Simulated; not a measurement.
# PaO (database structure): how the settings move a single-point run

Aim: see which settings change the result for PaO (database structure), by how much, and at what cost.

Computed with an electronic-structure code (reference: DFT PBE, plane waves, PAW, scalar-relativistic, no spin polarisation, unless a step's input says otherwise).

2 further runs of the same task are left out: 1 for a known fault of the program, 1 set aside as unsound or not needed.

**1. The system as given**

The structure is cubic, space group Fm-3m (No. 225). The conventional cell has a = 4.950 Å, b = 4.950 Å, c = 4.950 Å, α = 90.00°, β = 90.00°, γ = 90.00°. O (site symmetry m-3m) has 6 Pa at 2.48 Å as nearest neighbours. Pa (site symmetry m-3m) is surrounded by 6 O at 2.48 Å.

As a file:

```cif
data_structure
_symmetry_space_group_name_H-M 'P 1'
_symmetry_Int_Tables_number 1
_cell_length_a 3.5002
_cell_length_b 3.5002
_cell_length_c 3.5002
_cell_angle_alpha 60.000
_cell_angle_beta 60.000
_cell_angle_gamma 60.000
_cell_volume 30.32
loop_
_atom_site_label
_atom_site_type_symbol
_atom_site_fract_x
_atom_site_fract_y
_atom_site_fract_z
_atom_site_occupancy
O1 O 0.50000 0.50000 0.50000 1
Pa1 Pa 0.00000 0.00000 0.00000 1
```

**2. Reference**

File input.yaml:

```yaml
crystal:
  lattice:
    - [0.0, 2.475037, 2.475037]
    - [2.475037, 0.0, 2.475037]
    - [2.475037, 2.475037, 0.0]
  atoms:
    - { symbol: O, position: [0.5, 0.5, 0.5] }
    - { symbol: Pa, position: [0.0, 0.0, 0.0] }
  symmetry: { tolerance: 0.0003 }
kpoints:
  mp_grid: { grid: [6, 6, 6], shift: [0, 0, 0] }
magnetization:
  spin_polarized: false
scf:
  occupations: { method: fermi_dirac }
hamiltonian:
  pseudopotentials: { kind: paw }
  xc: pbe
basis:
  ecutwfc: 420
output:
  forces: true
  stress: true
  eigenvalues: true
```

Command:

```sh
$ dft run input.yaml --threads 1 --pin off --max-ram 2560MiB --backend cpu --events-out ev --progress --plain --runs-dir out
```

Output:

```text
Warning: RAYON_NUM_THREADS=1 ignored (pool sized by the plan → 1); use --threads N
band count auto-derived: 19 (N_el = 19.0; filled up to band 10; 14 by the electrons, moments and atoms)
Engine: dft, aarch64-unknown-linux-gnu
Pseudopotentials: kind: paw
Pseudopotential: O, paw, valence charge 6, recommended cutoff 420 eV (normal), O.paw
Pseudopotential: Pa, paw, valence charge 13, recommended cutoff 420 eV (normal), Pa.paw
Functional definition: PBE
  parameter kappa = 0.804
  parameter beta = 0.06672455060314922
  exchange = pbe_x(kappa = kappa, mu = beta*pi^2/3)
  correlation = pbe_c(beta = beta)
Crystal: 2 atoms, lattice volume = 30.323 Å³
Basis set: ecut = 420 eV, 609 PW (Γ), exchange–correlation on 48×48×48 points (8 copies of the dense FFT grid, shifted against one another)
Bands: 19, of which v1, the nominal top of the filled ones, is band 10 counted from 1 (9 counted from 0)
Symmetry: 48 space group operations
Space group: Fm-3m (ITA 225), of the structure as read, at distance tolerance 9.4e-4 Å
k-points: 16 of 216
Non-local potential: O, projectors of the file, l = 0: 2, l = 1: 2, l = 2: 1
Non-local potential: Pa, projectors of the file, l = 0: 3, l = 1: 2, l = 2: 2, l = 3: 3
PAW form: soft (Blöchl's): semilocal exchange-correlation on the pseudo side does not see the compensation charge
PAW one-centre angular grid: O, 110 points (default); XC on 64 Gauss nodes
PAW one-centre angular grid: Pa, 590 points (default); XC on 64 Gauss nodes
Initial density: superposition of atomic densities (neutral atoms: chi_scale 0, normalization atom), corrected by the library's trained network
Initial wavefunctions: pseudopotential atomic-orbital guess
Functional: x = pbe(κ = 0.804, μ = 0.2195149727645171), c = pbe(β = 0.06672455060314922)
SCF iter   1: F=—  HF=-14217.684955 eV  |F-HF|=—  |Δ(HF+E_count)|=         —  Δρ=9.91e-3  dr2=3.02e-2  ethr=1.77e-3  ⟨swp⟩=5.7  Hψ=1469  notcnv=0
preconditioner: auto → none  [metal: Δε(μ)=0.067 eV  Ē_g=14.013 eV  σ=0.100 eV  W_gap=0.16  n_scr=8 (ndim 8)  ℏωp=27.8 eV  f_vac=0.000  D(μ)=4.28/eV (n_scr^D=58)  sad-step TF]
SCF iter   2: F=—  HF=-14217.684335 eV  |F-HF|=—  |Δ(HF+E_count)|=   6.19e-4  Δρ=7.02e-3  dr2=1.70e-2  ethr=1.59e-4  ⟨swp⟩=1.0  Hψ=432  notcnv=0
SCF iter   3: F=—  HF=-14217.681768 eV  |F-HF|=—  |Δ(HF+E_count)|=   2.57e-3  Δρ=7.54e-4  dr2=1.96e-4  ethr=8.97e-5  ⟨swp⟩=2.5  Hψ=482  notcnv=0
SCF iter   4: F=—  HF=-14217.681764 eV  |F-HF|=—  |Δ(HF+E_count)|=   4.02e-6  Δρ=2.52e-4  dr2=1.10e-5  ethr=1.03e-6  ⟨swp⟩=2.0  Hψ=370  notcnv=0
SCF iter   5: F=—  HF=-14217.681764 eV  |F-HF|=—  |Δ(HF+E_count)|=   4.10e-7  Δρ=2.00e-5  dr2=3.79e-8  ethr=5.79e-8  ⟨swp⟩=2.9  Hψ=493  notcnv=0
SCF iter   6: F=-14217.681764 eV  HF=-14217.681764 eV  |F-HF|=4.84e-10  |Δ(HF+E_count)|=   2.15e-8  Δρ=2.54e-6  dr2=1.48e-9  ethr=2.00e-10  ⟨swp⟩=2.4  Hψ=981  notcnv=0
SCF 1 converged in 6 iterations: F = -14217.681764 eV  dr2 = 1.48e-9
SCF converged after 6 iterations
Free energy (F): -14217.681764 eV
Harris-Foulkes:  -14217.681764 eV  (|F-HF|=4.84e-10)
Internal energy: -14217.546005 eV  (E = F + TS)
E sigma→0 (E₀):  -14217.613884 eV
Entropy (-TS):   -0.135760 eV (-67.880 meV/atom)
Fermi energy:    19.999695 eV
--- Per-component energies (eV) ---
  E_band       = 96.875009
  E_kinetic    = 427.066547
  E_local      = -525.319884  (includes V_loc(G=0)·N_el)
  E_nonlocal   = 242.440095
  E_hartree    = 183.100669
  E_xc         = -309.377389
  E_vxc        = -273.330198  (∫ρ·V_xc dr)
  E_paw        = -12621.129553  (= ΣΔE_a)
  E_vpaw       = -140.184393  (= ΣTr[D̂ρ^β])
  E_aug_tail   = 0.002440  (compensation charges beyond the density's cutoff)
  E_ewald      = -1614.328929
  E_smearing   = -0.135760  (= −TS)
  E_closure    = -0.000000  (closes the sum)
  Σ components = -14217.681764   (vs F -14217.681764, Δ=0.00e0)
--- Forces (eV/Å), atoms counted from 1 ---
  atom   1  O      0.00000000    -0.00000000     0.00000000
  atom   2  Pa    -0.00000000     0.00000000     0.00000000
  max |Σ_I F_I| component: 2.02e-29 eV/Å
--- Stress (GPa, compression-positive) ---
       -1.967443      -0.000000       0.000000
       -0.000000      -1.967443      -0.000000
       -0.000000      -0.000000      -1.967443
  P = ⅓ Tr σ = -1.9674 GPa (-19.674 kbar)
--- Band table (eV; the first three rows and the last of 16) ---
  k-point 0: bands = ["-22.4376", "-0.9366", "1.9369", "1.9369", "1.9369", "13.7528", "13.7528", "13.7528", "19.0264", "19.0296", "20.0951", "20.0951", "20.0951", "21.6407", "21.6407", "21.6407", "22.1118", "22.1118", "22.1118"]
  k-point 1: bands = ["-22.3733", "-1.6679", "1.8873", "1.8873", "2.3678", "13.0457", "13.3926", "13.3926", "18.4921", "20.0923", "20.0923", "20.4860", "21.0699", "21.5359", "21.5359", "21.6544", "22.2267", "22.2638", "22.2638"]
  k-point 2: bands = ["-22.2412", "-2.7648", "1.7904", "1.7904", "2.8642", "12.0496", "12.7680", "12.7680", "18.8649", "20.1037", "20.1037", "21.2326", "21.2964", "21.2964", "21.6004", "21.6821", "23.3237", "23.3237", "24.7408"]
  k-point 15: bands = ["-22.0912", "-1.8361", "-0.2380", "0.4944", "2.1143", "13.0206", "14.6041", "15.0585", "17.7200", "19.8516", "20.5247", "20.7004", "20.8865", "21.2489", "21.4677", "22.2948", "24.0094", "24.0844", "27.5450"]
```

Wall time 0.66 s (1 thread of Arm Neoverse V2, shared host); peak memory 0.27 GiB.

**3. Changed: pseudopotentials.kind nc, pseudopotentials.accuracy standard, xc_grid 2, accuracy high**

input.yaml, as its differences from that of step 2:

```diff
@@ -16,3 +16,3 @@
 hamiltonian:
-  pseudopotentials: { kind: paw }
+  pseudopotentials: { kind: nc, accuracy: standard }
   xc: pbe
@@ -20,2 +20,3 @@
   ecutwfc: 420
+  xc_grid: 2
 output:
@@ -24 +25,2 @@
   eigenvalues: true
+accuracy: high
```

Command:

```sh
$ dft run input.yaml --threads 1 --pin off --max-ram 2560MiB --backend cpu --events-out ev --progress --plain --runs-dir out
```

Output:

```text
Warning: basis.ecutwfc = 420 eV is below the records' recommended 1142.878222 eV, and the density's cutoff is lower with it unless basis.ecutrho_ratio is high enough to keep the records' density cutoff: compare with a run at a higher cutoff
Warning: RAYON_NUM_THREADS=1 ignored (pool sized by the plan → 1); use --threads N
band count auto-derived: 24 (N_el = 29.0; filled up to band 15; 19 by the electrons, moments and atoms)
[... 1 set-up line as earlier in the session ...]
Pseudopotentials: kind: nc
Pseudopotential: O, nc, valence charge 6, recommended cutoff 1142.878222 eV (normal), O.nc.paw (PseudoDojo's, or run here from an input of PseudoDojo's; its table is named by hamiltonian.pseudopotentials.accuracy)
Pseudopotential: Pa, nc, valence charge 23, recommended cutoff 1120 eV (normal), Pa.nc.paw
[... 5 set-up lines as earlier in the session ...]
Crystal: 2 atoms, lattice volume = 30.323 Å³
Basis set: ecut = 420 eV, 609 PW (Γ), exchange–correlation on 54×54×54 points (8 copies of the dense FFT grid, shifted against one another)
Bands: 24, of which v1, the nominal top of the filled ones, is band 15 counted from 1 (14 counted from 0)
[... 2 set-up lines as earlier in the session ...]
k-points: 16 of 216
[... 1 set-up line as earlier in the session ...]
Non-local potential: Pa, projectors of the file, l = 0: 2, l = 1: 2, l = 2: 2, l = 3: 2
Initial density: superposition of atomic densities (chi_scale 0.1, normalization cell, long waves kept (reshape's long-wave potential 0.00 eV rms))
[... 2 set-up lines as earlier in the session ...]
SCF iter   1: F=—  HF=-5681.043061 eV  |F-HF|=—  |Δ(HF+E_count)|=         —  Δρ=2.66e-1  dr2=1.23e1  ethr=3.10e-3  ⟨swp⟩=5.6  Hψ=1718  notcnv=0
preconditioner: auto → Kerker (q_TF=auto, 2.708 Å⁻¹)  [metal: Δε(μ)=0.209 eV  Ē_g=16.919 eV  σ=0.100 eV  W_gap=0.47  n_scr=14 (ndim 8)  ℏωp=27.8 eV  f_vac=0.000  D(μ)=0.88/eV (n_scr^D=8)]
SCF iter   2: F=—  HF=-5676.738722 eV  |F-HF|=—  |Δ(HF+E_count)|=    4.30e0  Δρ=1.29e-1  dr2=3.49e0  ethr=3.10e-3  ⟨swp⟩=3.0  Hψ=993  notcnv=0  defer=18
SCF iter   3: F=—  HF=-5675.015636 eV  |F-HF|=—  |Δ(HF+E_count)|=    1.72e0  Δρ=3.39e-2  dr2=2.41e-1  ethr=3.10e-3  ⟨swp⟩=3.1  Hψ=962  notcnv=0  defer=18
SCF iter   4: F=—  HF=-5674.928531 eV  |F-HF|=—  |Δ(HF+E_count)|=   8.71e-2  Δρ=8.10e-3  dr2=7.94e-3  ethr=8.31e-4  ⟨swp⟩=2.5  Hψ=670  notcnv=0  defer=18
SCF iter   5: F=—  HF=-5674.927593 eV  |F-HF|=—  |Δ(HF+E_count)|=   9.37e-4  Δρ=1.99e-3  dr2=1.23e-3  ethr=2.74e-5  ⟨swp⟩=2.4  Hψ=586  notcnv=0  defer=12
SCF iter   6: F=—  HF=-5674.927268 eV  |F-HF|=—  |Δ(HF+E_count)|=   3.25e-4  Δρ=3.03e-4  dr2=1.53e-5  ethr=4.25e-6  ⟨swp⟩=2.0  Hψ=500  notcnv=0  defer=12
SCF iter   7: F=—  HF=-5674.926343 eV  |F-HF|=—  |Δ(HF+E_count)|=   9.25e-4  Δρ=9.15e-5  dr2=3.35e-6  ethr=5.27e-8  ⟨swp⟩=2.7  Hψ=626  notcnv=0  defer=12
iter 8 met the thresholds in force, and the SCF goes on for the forces or the stress (scf.convergence.dr2_threshold)
SCF iter   8: F=-5674.926342 eV  HF=-5674.926342 eV  |F-HF|=4.81e-8  |Δ(HF+E_count)|=   8.01e-7  Δρ=1.26e-5  dr2=6.57e-8  ethr=3.45e-10  ⟨swp⟩=9.3  Hψ=2158  notcnv=0
SCF iter   9: F=—  HF=-5674.926342 eV  |F-HF|=—  |Δ(HF+E_count)|=   1.83e-8  Δρ=1.48e-6  dr2=6.83e-10  ethr=2.27e-10  ⟨swp⟩=2.0  Hψ=522  notcnv=0
SCF iter  10: F=—  HF=-5674.926342 eV  |F-HF|=—  |Δ(HF+E_count)|=  6.73e-11  Δρ=4.43e-7  dr2=6.03e-11  ethr=2.35e-12  ⟨swp⟩=2.2  Hψ=531  notcnv=0
SCF iter  11: F=-5674.926342 eV  HF=-5674.926342 eV  |F-HF|=9.09e-13  |Δ(HF+E_count)|=  1.36e-11  Δρ=3.89e-8  dr2=5.20e-13  ethr=1.00e-12  ⟨swp⟩=6.0  Hψ=1432  notcnv=0
SCF 1 converged in 11 iterations: F = -5674.926342 eV  dr2 = 5.20e-13
SCF converged after 11 iterations
Free energy (F): -5674.926342 eV
Harris-Foulkes:  -5674.926342 eV  (|F-HF|=9.09e-13)
Internal energy: -5674.870536 eV  (E = F + TS)
E sigma→0 (E₀):  -5674.898439 eV
Entropy (-TS):   -0.055807 eV (-27.903 meV/atom)
Fermi energy:    25.159955 eV
--- Per-component energies (eV) ---
  E_band       = -549.876495
  E_kinetic    = 2025.139298
  E_local      = -3417.209794  (includes V_loc(G=0)·N_el)
  E_nonlocal   = -337.776150
  E_hartree    = 928.239456
  E_xc         = -668.028514
  E_vxc        = -676.508796  (∫ρ·V_xc dr)
  E_ewald      = -4205.234832
  E_smearing   = -0.055807  (= −TS)
  E_closure    = -0.000000  (closes the sum)
  Σ components = -5674.926342   (vs F -5674.926342, Δ=0.00e0)
--- Forces (eV/Å), atoms counted from 1 ---
  atom   1  O      0.00000000     0.00000000     0.00000000
  atom   2  Pa    -0.00000000     0.00000000     0.00000000
  max |Σ_I F_I| component: 3.87e-29 eV/Å
--- Stress (GPa, compression-positive) ---
        3.142985       0.000000       0.000000
       -0.000000       3.142985       0.000000
        0.000000       0.000000       3.142985
  P = ⅓ Tr σ = 3.1430 GPa (31.430 kbar)
--- Band table (eV; the first three rows and the last of 16) ---
  k-point 0: bands = ["-70.9072", "-70.9072", "-70.7851", "-70.7851", "-70.7851", "-21.9882", "1.9697", "3.7854", "3.7854", "3.7854", "18.0117", "18.0117", "18.0117", "22.2750", "23.9484", "24.2000", "24.2000", "24.2000", "27.2933", "27.2933", "28.2333", "28.2333", "28.2333", "28.7335"]
  k-point 1: bands = ["-70.3855", "-70.3855", "-70.3463", "-70.2098", "-70.2098", "-21.9405", "1.1114", "3.7425", "3.7425", "4.4237", "17.2480", "17.7945", "17.7945", "23.2581", "24.0706", "24.7868", "24.7868", "26.3948", "27.5455", "27.5455", "28.5462", "28.9067", "28.9067", "29.1021"]
  k-point 2: bands = ["-70.8165", "-70.7834", "-70.7834", "-70.5047", "-70.5047", "-21.8439", "-0.0173", "3.6475", "3.6475", "5.0687", "16.0062", "17.0924", "17.0924", "23.5646", "25.3531", "25.3531", "26.3271", "27.4507", "27.5779", "27.5779", "28.4832", "28.4832", "28.8982", "29.0656"]
  k-point 15: bands = ["-70.8356", "-70.7060", "-70.6326", "-70.4007", "-70.1736", "-21.7337", "0.9962", "1.9958", "2.6085", "4.2135", "17.2953", "18.6978", "19.0356", "22.1414", "25.0156", "26.1792", "26.6996", "27.1106", "27.7969", "28.0252", "28.3241", "28.8684", "29.8599", "32.1451"]
```

Wall time 0.77 s (1 thread of Arm Neoverse V2, shared host); peak memory 0.23 GiB.

A change of potentials puts the total energy on another scale; the pressure goes from -2.0 to 3.1 GPa. The numerical grids and accuracy level changed too. The cutoff is far under what these potentials recommend, so these values carry a basis error that can be large.

(Part 1 of 2 ends here.)
